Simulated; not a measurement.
LiBiS₂: consecutive steps of a trajectory

Level of theory: DFT PBE, scalar-relativistic, plane waves, PAW. Cutoff 420 eV, shifted (0.5, 0.5, 0.5 steps) 2×2×2 k-points, Fermi–Dirac smearing of 0.1 eV. The mesh is coarse. Spin–orbit coupling is left out, which can shift energies with elements as heavy as these. No spin polarisation.

16 atoms, starting at 1.04 times the perfect crystal's volume (space group I4_1/amd, the cell as given, not relaxed at this level); Nosé–Hoover thermostat at 1200 K, fixed cell; 53 steps of 3 fs. The run is short and not equilibrated. The time step is on the long side.

Positions in Å, velocities in 0.01 Å/fs, forces in eV/Å; dE is the potential energy from the first frame shown.

```xyz
16
Lattice="2.8116 2.8116 -5.6524 2.8116 2.8116 5.6524 5.6231 -5.6231 0.0000" Properties=species:S:1:pos:R:3:v100:R:3:forces:R:3 pbc="T T T" time_fs=54.00 dE_eV=0.0000 T_K=803
Li   -0.1623   -0.4889    0.1324    2.7025    2.2746   -0.0991    0.1772    0.2083   -0.1274
Li    6.0766   -0.2112    0.4172   -0.2743   -0.6652   -0.3990   -0.2158    0.1562   -0.3507
Li    5.1848   -2.3913    2.4086    0.1691    0.4131   -0.6790    0.4038   -0.1167    0.3207
Li    2.5177    0.2200   -2.4442    2.2643    0.0892    1.0155   -0.1108   -0.2101   -0.2742
Bi    2.8472    0.0048    2.9171    0.0232    0.0570    0.0949   -0.3960    0.6232   -0.2703
Bi    5.6644   -2.6787   -2.7852    0.0794    0.2089    0.1339   -0.0141   -0.5824    0.0424
Bi    2.7950    2.6720   -0.0960   -0.0972   -0.3023   -0.0221   -0.0826    0.1740    1.4129
Bi    2.7937   -2.8384   -0.1071    0.0287   -0.0035   -0.1395    0.1887    0.0642    0.5627
S     8.6767    0.0948    0.1588   -0.4009    0.3489   -0.0464   -0.4377   -0.2360   -0.3798
S     2.8656    0.0480   -0.0217   -0.0458   -0.2560    0.2995   -0.4022   -0.2757    0.2409
S     2.6563    2.8337    2.8554   -0.7999   -0.2852    0.2899    0.2305   -0.2518    0.2568
S     5.6373   -0.0263   -2.9248    0.1378    0.4479   -0.1478   -0.0111    0.4471    0.2423
S     5.4659   -2.6207    0.0866   -0.1954    0.5183    0.0923    0.4281   -0.0215   -0.2371
S     5.4948    2.6306    0.0942    0.2355   -0.9097    0.0976    0.3221    0.1795   -0.2865
S     2.8286    2.7138   -2.6769   -0.3158   -0.1824   -0.9320   -0.3151   -0.0194   -1.1572
S     5.5548    0.1500    2.7810    0.1100    0.1205   -0.0569    0.2351   -0.1391    0.0045
16
Lattice="2.8116 2.8116 -5.6524 2.8116 2.8116 5.6524 5.6231 -5.6231 0.0000" Properties=species:S:1:pos:R:3:v100:R:3:forces:R:3 pbc="T T T" time_fs=57.00 dE_eV=-0.0277 T_K=829
Li   -0.0799   -0.4191    0.1286    2.7701    2.3561   -0.1531    0.0545    0.1042   -0.1274
Li    6.0670   -0.2303    0.4030   -0.3588   -0.5867   -0.5427   -0.1787    0.2414   -0.3223
Li    5.1924   -2.3796    2.3901    0.3379    0.3664   -0.5323    0.3969   -0.1203    0.4031
Li    2.5852    0.2214   -2.4153    2.2304    0.0000    0.8901   -0.1277   -0.2190   -0.3593
Bi    2.8479    0.0066    2.9199    0.0180    0.0662    0.0927   -0.3873    0.6379   -0.1548
Bi    5.6668   -2.6726   -2.7812    0.0797    0.2023    0.1346   -0.0223   -0.5828   -0.0833
Bi    2.7921    2.6629   -0.0964   -0.0981   -0.3013   -0.0034    0.0457    0.2741    1.3100
Bi    2.7946   -2.8385   -0.1112    0.0308   -0.0032   -0.1326    0.0936   -0.0229    0.5590
S     8.6640    0.1050    0.1569   -0.4384    0.3268   -0.0790   -0.3266   -0.3062   -0.3327
S     2.8637    0.0400   -0.0124   -0.0849   -0.2794    0.3219   -0.4541   -0.2027    0.2064
S     2.6326    2.8248    2.8645   -0.7835   -0.3076    0.3123    0.2575   -0.1963    0.1913
S     5.6414   -0.0122   -2.9290    0.1372    0.4874   -0.1258   -0.0232    0.3545    0.2649
S     5.4606   -2.6051    0.0891   -0.1555    0.5163    0.0687    0.4831   -0.1043   -0.2987
S     5.5023    2.6034    0.0968    0.2630   -0.8948    0.0696    0.2475    0.2918   -0.3474
S     2.8187    2.7083   -2.7065   -0.3442   -0.1859   -1.0321   -0.2615   -0.0296   -0.9069
S     5.5584    0.1534    2.7793    0.1306    0.1096   -0.0572    0.2027   -0.1200   -0.0018
16
Lattice="2.8116 2.8116 -5.6524 2.8116 2.8116 5.6524 5.6231 -5.6231 0.0000" Properties=species:S:1:pos:R:3:v100:R:3:forces:R:3 pbc="T T T" time_fs=60.00 dE_eV=-0.0306 T_K=844
Li    0.0039   -0.3475    0.1232    2.7928    2.4021   -0.2071   -0.0442    0.0322   -0.1252
Li    6.0550   -0.2464    0.3846   -0.4279   -0.4708   -0.6747   -0.1385    0.3332   -0.2894
Li    5.2051   -2.3693    2.3766    0.5040    0.3176   -0.3519    0.3845   -0.1259    0.4772
Li    2.6516    0.2200   -2.3908    2.1948   -0.0919    0.7302   -0.1211   -0.2199   -0.4358
Bi    2.8483    0.0088    2.9227    0.0128    0.0756    0.0920   -0.3773    0.6464   -0.0422
Bi    5.6692   -2.6666   -2.7771    0.0799    0.1957    0.1336   -0.0303   -0.5758   -0.2106
Bi    2.7891    2.6539   -0.0962   -0.0974   -0.2990    0.0141    0.1684    0.3709    1.2051
Bi    2.7956   -2.8386   -0.1151    0.0317   -0.0041   -0.1259    0.0037   -0.1092    0.5555
S     8.6504    0.1144    0.1541   -0.4676    0.2988   -0.1076   -0.2452   -0.3638   -0.2851
S     2.8605    0.0313   -0.0024   -0.1288   -0.2963    0.3411   -0.5002   -0.1237    0.1644
S     2.6093    2.8153    2.8741   -0.7655   -0.3249    0.3287    0.2661   -0.1363    0.1196
S     5.6455    0.0030   -2.9324    0.1358    0.5185   -0.1018   -0.0300    0.2523    0.2851
S     5.4566   -2.5897    0.0907   -0.1108    0.5066    0.0397    0.5292   -0.1937   -0.3527
S     5.5106    2.5769    0.0984    0.2838   -0.8719    0.0360    0.1707    0.3582   -0.4034
S     2.8080    2.7027   -2.7388   -0.3678   -0.1906   -1.1105   -0.2028   -0.0445   -0.6547
S     5.5626    0.1565    2.7776    0.1483    0.1004   -0.0581    0.1670   -0.1003   -0.0080
16
Lattice="2.8116 2.8116 -5.6524 2.8116 2.8116 5.6524 5.6231 -5.6231 0.0000" Properties=species:S:1:pos:R:3:v100:R:3:forces:R:3 pbc="T T T" time_fs=63.00 dE_eV=-0.0156 T_K=849
Li    0.0877   -0.2750    0.1162    2.7784    2.4238   -0.2602   -0.1271   -0.0166   -0.1208
Li    6.0413   -0.2585    0.3625   -0.4804   -0.3154   -0.7937   -0.0966    0.4262   -0.2540
Li    5.2227   -2.3605    2.3690    0.6657    0.2657   -0.1428    0.3692   -0.1335    0.5346
Li    2.7169    0.2159   -2.3715    2.1654   -0.1833    0.5403   -0.1001   -0.2134   -0.4982
Bi    2.8486    0.0112    2.9254    0.0077    0.0852    0.0928   -0.3666    0.6493    0.0641
Bi    5.6716   -2.6608   -2.7731    0.0801    0.1893    0.1308   -0.0377   -0.5631   -0.3357
Bi    2.7862    2.6449   -0.0955   -0.0950   -0.2955    0.0303    0.2826    0.4637    1.1039
Bi    2.7965   -2.8387   -0.1187    0.0315   -0.0063   -0.1191   -0.0774   -0.1930    0.5526
S     8.6360    0.1229    0.1504   -0.4909    0.2660   -0.1322   -0.1897   -0.4104   -0.2391
S     2.8560    0.0222    0.0081   -0.1766   -0.3060    0.3562   -0.5332   -0.0399    0.1111
S     2.5866    2.8053    2.8842   -0.7474   -0.3369    0.3387    0.2638   -0.0724    0.0453
S     5.6496    0.0189   -2.9351    0.1341    0.5404   -0.0760   -0.0324    0.1423    0.3025
S     5.4540   -2.5747    0.0915   -0.0621    0.4888    0.0063    0.5650   -0.2854   -0.3915
S     5.5193    2.5511    0.0989    0.2979   -0.8448   -0.0024    0.0918    0.3898   -0.4514
S     2.7966    2.6969   -2.7731   -0.3861   -0.1970   -1.1674   -0.1398   -0.0635   -0.4107
S     5.5673    0.1594    2.7758    0.1629    0.0930   -0.0594    0.1283   -0.0799   -0.0126
16
Lattice="2.8116 2.8116 -5.6524 2.8116 2.8116 5.6524 5.6231 -5.6231 0.0000" Properties=species:S:1:pos:R:3:v100:R:3:forces:R:3 pbc="T T T" time_fs=66.00 dE_eV=0.0108 T_K=849
Li    0.1706   -0.2021    0.1076    2.7308    2.4293   -0.3114   -0.2066   -0.0499   -0.1141
Li    6.0262   -0.2654    0.3370   -0.5160   -0.1213   -0.8990   -0.0551    0.5130   -0.2185
Li    5.2450   -2.3533    2.3681    0.8222    0.2100    0.0869    0.3530   -0.1431    0.5678
Li    2.7815    0.2090   -2.3584    2.1467   -0.2715    0.3270   -0.0721   -0.2006   -0.5415
Bi    2.8488    0.0139    2.9282    0.0027    0.0949    0.0951   -0.3556    0.6479    0.1608
Bi    5.6740   -2.6552   -2.7693    0.0801    0.1831    0.1263   -0.0439   -0.5465   -0.4550
Bi    2.7834    2.6361   -0.0944   -0.0911   -0.2908    0.0452    0.3862    0.5518    1.0101
Bi    2.7974   -2.8390   -0.1222    0.0302   -0.0096   -0.1124   -0.1468   -0.2727    0.5503
S     8.6209    0.1304    0.1461   -0.5104    0.2293   -0.1530   -0.1545   -0.4474   -0.1968
S     2.8499    0.0129    0.0189   -0.2269   -0.3081    0.3660   -0.5439    0.0468    0.0435
S     2.5645    2.7951    2.8945   -0.7299   -0.3431    0.3421    0.2551   -0.0055   -0.0287
S     5.6536    0.0354   -2.9370    0.1322    0.5523   -0.0485   -0.0313    0.0263    0.3168
S     5.4529   -2.5603    0.0911   -0.0102    0.4629   -0.0299    0.5900   -0.3734   -0.4083
S     5.5284    2.5262    0.0983    0.3050   -0.8158   -0.0451    0.0120    0.3972   -0.4893
S     2.7848    2.6909   -2.8088   -0.3989   -0.2053   -1.2036   -0.0738   -0.0854   -0.1830
S     5.5724    0.1621    2.7740    0.1739    0.0875   -0.0611    0.0874   -0.0585   -0.0142
16
Lattice="2.8116 2.8116 -5.6524 2.8116 2.8116 5.6524 5.6231 -5.6231 0.0000" Properties=species:S:1:pos:R:3:v100:R:3:forces:R:3 pbc="T T T" time_fs=69.00 dE_eV=0.0440 T_K=846
Li    0.2516   -0.1292    0.0975    2.6477    2.4235   -0.3598   -0.2980   -0.0739   -0.1047
Li    6.0103   -0.2658    0.3085   -0.5353    0.1075   -0.9908   -0.0166    0.5843   -0.1845
Li    5.2720   -2.3479    2.3742    0.9735    0.1495    0.3263    0.3369   -0.1540    0.5722
Li    2.8457    0.1996   -2.3519    2.1402   -0.3540    0.0985   -0.0436   -0.1828   -0.5622
Bi    2.8488    0.0169    2.9311   -0.0021    0.1047    0.0987   -0.3446    0.6431    0.2450
Bi    5.6764   -2.6498   -2.7656    0.0801    0.1772    0.1203   -0.0482   -0.5279   -0.5651
Bi    2.7808    2.6275   -0.0928   -0.0858   -0.2850    0.0590    0.4775    0.6351    0.9252
Bi    2.7983   -2.8393   -0.1255    0.0280   -0.0139   -0.1057   -0.2021   -0.3465    0.5485
S     8.6053    0.1367    0.1413   -0.5277    0.1894   -0.1705   -0.1338   -0.4752   -0.1600
S     2.8423    0.0037    0.0300   -0.2770   -0.3025    0.3692   -0.5212    0.1335   -0.0392
S     2.5428    2.7847    2.9047   -0.7133   -0.3433    0.3391    0.2435    0.0635   -0.0998
S     5.6575    0.0521   -2.9380    0.1307    0.5539   -0.0197   -0.0273   -0.0935    0.3278
S     5.4534   -2.5469    0.0897    0.0439    0.4293   -0.0668    0.6050   -0.4507   -0.3992
S     5.5377    2.5022    0.0962    0.3051   -0.7869   -0.0910   -0.0663    0.3895   -0.5153
S     2.7727    2.6845   -2.8453   -0.4058   -0.2158   -1.2208   -0.0060   -0.1085    0.0232
S     5.5777    0.1647    2.7722    0.1814    0.0839   -0.0628    0.0447   -0.0360   -0.0118
16
Lattice="2.8116 2.8116 -5.6524 2.8116 2.8116 5.6524 5.6231 -5.6231 0.0000" Properties=species:S:1:pos:R:3:v100:R:3:forces:R:3 pbc="T T T" time_fs=72.00 dE_eV=0.0815 T_K=841
Li    0.3295   -0.0566    0.0860    2.5205    2.4094   -0.4042   -0.4169   -0.0921   -0.0927
Li    5.9941   -0.2589    0.2775   -0.5398    0.3628   -1.0700    0.0167    0.6305   -0.1533
Li    5.3035   -2.3444    2.3876    1.1195    0.0839    0.5636    0.3206   -0.1653    0.5473
Li    2.9099    0.1878   -2.3525    2.1450   -0.4291   -0.1355   -0.0208   -0.1614   -0.5594
Bi    2.8487    0.0202    2.9342   -0.0068    0.1144    0.1035   -0.3340    0.6357    0.3143
Bi    5.6788   -2.6446   -2.7621    0.0801    0.1715    0.1128   -0.0501   -0.5084   -0.6632
Bi    2.7783    2.6190   -0.0908   -0.0794   -0.2780    0.0719    0.5558    0.7136    0.8491
Bi    2.7991   -2.8398   -0.1285    0.0251   -0.0193   -0.0990   -0.2417   -0.4130    0.5468
S     8.5893    0.1417    0.1359   -0.5438    0.1470   -0.1851   -0.1222   -0.4939   -0.1300
S     2.8333   -0.0052    0.0411   -0.3236   -0.2893    0.3645   -0.4536    0.2155   -0.1345
S     2.5217    2.7745    2.9148   -0.6979   -0.3373    0.3300    0.2313    0.1335   -0.1661
S     5.6614    0.0686   -2.9381    0.1296    0.5446    0.0101   -0.0201   -0.2147    0.3348
S     5.4555   -2.5346    0.0871    0.0994    0.3894   -0.1020    0.6118   -0.5104   -0.3645
S     5.5468    2.4790    0.0928    0.2983   -0.7590   -0.1391   -0.1406    0.3745   -0.5285
S     2.7605    2.6779   -2.8821   -0.4067   -0.2285   -1.2209    0.0623   -0.1311    0.2048
S     5.5833    0.1672    2.7703    0.1850    0.0824   -0.0641    0.0013   -0.0129   -0.0050
```

What is the next frame?

```xyz
16
Lattice="2.8116 2.8116 -5.6524 2.8116 2.8116 5.6524 5.6231 -5.6231 0.0000" Properties=species:S:1:pos:R:3:v100:R:3:forces:R:3 pbc="T T T" time_fs=75.00 dE_eV=0.1235 T_K=834
Li    0.4028    0.0154    0.0733    2.3349    2.3890   -0.4438   -0.5748   -0.1058   -0.0791
Li    5.9779   -0.2440    0.2443   -0.5320    0.6329   -1.1377    0.0434    0.6434   -0.1254
Li    5.3392   -2.3429    2.4080    1.2599    0.0131    0.7874    0.3030   -0.1759    0.4976
Li    2.9744    0.1738   -2.3600    2.1574   -0.4954   -0.3659   -0.0097   -0.1374   -0.5350
Bi    2.8484    0.0237    2.9373   -0.0115    0.1242    0.1091   -0.3238    0.6260    0.3662
Bi    5.6812   -2.6396   -2.7588    0.0802    0.1660    0.1040   -0.0492   -0.4894   -0.7472
Bi    2.7760    2.6108   -0.0885   -0.0719   -0.2700    0.0839    0.6208    0.7874    0.7808
Bi    2.7998   -2.8405   -0.1314    0.0218   -0.0257   -0.0923   -0.2649   -0.4704    0.5447
S     8.5727    0.1455    0.1302   -0.5593    0.1031   -0.1975   -0.1151   -0.5031   -0.1079
S     2.8229   -0.0137    0.0519   -0.3621   -0.2690    0.3509   -0.3330    0.2865   -0.2365
S     2.5010    2.7645    2.9245   -0.6835   -0.3250    0.3151    0.2209    0.2032   -0.2259
S     5.6653    0.0847   -2.9374    0.1295    0.5245    0.0407   -0.0086   -0.3349    0.3371
S     5.4593   -2.5235    0.0835    0.1558    0.3449   -0.1334    0.6120   -0.5472   -0.3088
S     5.5556    2.4566    0.0879    0.2851   -0.7324   -0.1882   -0.2086    0.3591   -0.5280
S     2.7483    2.6708   -2.9186   -0.4016   -0.2433   -1.2059    0.1298   -0.1516    0.3611
S     5.5888    0.1696    2.7683    0.1848    0.0830   -0.0646   -0.0420    0.0102    0.0061
```

Wall time of the runs with 16 atoms in the input: PBE single point, 2.1 s; PBE dynamics run, 91 s. They ran on 4 threads (processor not recorded). Launch command: `dft run input.yaml --threads 4 --pin off --max-ram 5120MiB --backend cpu --events-out ev --progress --plain --runs-dir out`. This isn't a like-for-like benchmark. The program was a development build.
